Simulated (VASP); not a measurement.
NbAl3: single point with RPBE+D4

The system is NbAl3.

```
Nb Al
1.0
    -1.91698    1.91698    4.29245
     1.91698   -1.91698    4.29245
     1.91698    1.91698   -4.29245
Nb Al
1 3
Direct
  0.00000 0.00000 0.00000
  0.25000 0.75000 0.50000
  0.75000 0.25000 0.50000
  0.50000 0.50000 0.00000
```

The cell comes from a database or a generator and needn't be the stable form of this composition.

```
Program             : VASP 6.6.1
Task                : single point
Functional          : RPBE
Dispersion          : D4
Potentials or basis : VASP PAW PBE potentials, release 54 (Nb_sv, Al)
Cutoff              : 520 eV
k mesh              : 10 × 10 × 10
Occupations         : methfessel-paxton, width 0.1 eV
Spin                : no spin polarisation
```

| Property | Result |
| --- | --- |
| Pressure | -2.6 GPa |
| Band gap on the k mesh | none (metal or under the smearing width) |
| Dispersion energy per atom | -0.681 eV |

Levels at points of the mesh, in eV from the Fermi level:
```tsv
k point	band 7	band 8	band 9	band 10	band 11	band 12	band 13	band 14	band 15
(0.00, 0.00, 0.00)	-2.81	-2.65	-2.07	-2.07	0.07	1.64	1.64	1.98	2.24
(0.50, 0.00, 0.00)	-4.35	-3.01	-2.11	-1.22	-0.31	1.60	1.84	2.82	2.90
(0.50, 0.50, 0.00)	-5.12	-3.99	-2.82	-2.66	-2.03	1.64	1.81	2.67	2.96
(0.50, 0.50, 0.50)	-3.17	-1.09	-1.09	-0.97	-0.08	-0.08	0.23	3.07	5.41
```

Run time: 3 min on 1 thread of AMD EPYC 7R43 64-Core Processor (Zen 3) (shared host), peak memory 0.25 GiB.

Caveat: the PAW data sets were made with another functional, which shifts forces and pressure a little; pairwise dispersion overbinds metals, which lowers pressure and volume.
